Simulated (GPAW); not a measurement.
The system is As.

```
CELL_PARAMETERS angstrom
1.88080 1.08588 3.51406
-1.88080 1.08588 3.51406
0.00000 -2.17176 3.51406
ATOMIC_POSITIONS crystal
As 0.22600 0.22600 0.22600
As 0.77400 0.77400 0.77400
```

| Item | Value |
| --- | --- |
| Program | GPAW 26.7.0 |
| Task | relaxation of cell and atoms |
| Functional | PBEsol |
| Dispersion | D3 |
| Potentials or basis | PAW data sets generated in the run's folder for this functional |
| Cutoff | 600 eV |
| Basis | pw |
| k mesh | 6 × 6 × 6 |
| Occupations | fermi-dirac, width 0.05 eV |
| Spin | no spin polarisation |

At the start: pressure -0.8 GPa; volume 21.53 Å³/atom.

**Question.** How do energy, volume and symmetry change on relaxing?

**Answer.** Over 21 steps the energy falls by 12.9 meV/atom and the volume is 20.66 Å³/atom (-4.0 %); space group R-3m (No. 166, to 0.05 Å).

Step by step:
```
step  energy change (eV)  largest force (eV/Å)  pressure (GPa)  volume (Å³)
   1              0.0000                0.3011           -0.79        43.06
   2             -0.0024                0.2593           -0.84        42.99
   3             -0.0065                0.1861           -0.89        42.85
   4             -0.0110                0.1000           -0.90        42.63
   5             -0.0154                0.0254           -0.79        42.32
   6             -0.0192                0.0188           -0.55        41.94
   7             -0.0221                0.0333           -0.16        41.53
   8             -0.0238                0.0320            0.31        41.13
   9             -0.0241                0.0333            0.71        40.81
  10             -0.0242                0.0347            0.68        40.82
  11             -0.0244                0.0370            0.61        40.86
  12             -0.0246                0.0400            0.53        40.90
  13             -0.0249                0.0428            0.42        40.96
  14             -0.0252                0.0447            0.30        41.03
  15             -0.0254                0.0444            0.17        41.11
  16             -0.0256                0.0409            0.05        41.18
  17             -0.0257                0.0322           -0.07        41.26
  18             -0.0258                0.0167           -0.15        41.33
  19             -0.0258                0.0163           -0.15        41.33
  20             -0.0258                0.0154           -0.14        41.33
  21             -0.0258                0.0140           -0.13        41.32
```

Final structure:
```cif
data_structure
_symmetry_space_group_name_H-M 'P 1'
_symmetry_Int_Tables_number 1
_cell_length_a 3.9938
_cell_length_b 3.9938
_cell_length_c 3.9938
_cell_angle_alpha 56.426
_cell_angle_beta 56.426
_cell_angle_gamma 56.426
_cell_volume 41.32
loop_
_atom_site_label
_atom_site_type_symbol
_atom_site_fract_x
_atom_site_fract_y
_atom_site_fract_z
_atom_site_occupancy
As1 As 0.22990 0.22990 0.22990 1
As2 As 0.77010 0.77010 0.77010 1
```

Caveat: the real-space grid changes only in steps as the cell moves; pairwise dispersion overbinds metals, which lowers pressure and volume.

Cost: a run of the PBEsol+D3 cell relaxation behind this (2 atoms in its input) took 2.9 min (wall time) on one thread of Arm Neoverse V1. The host was shared with other jobs, which can slow a run.
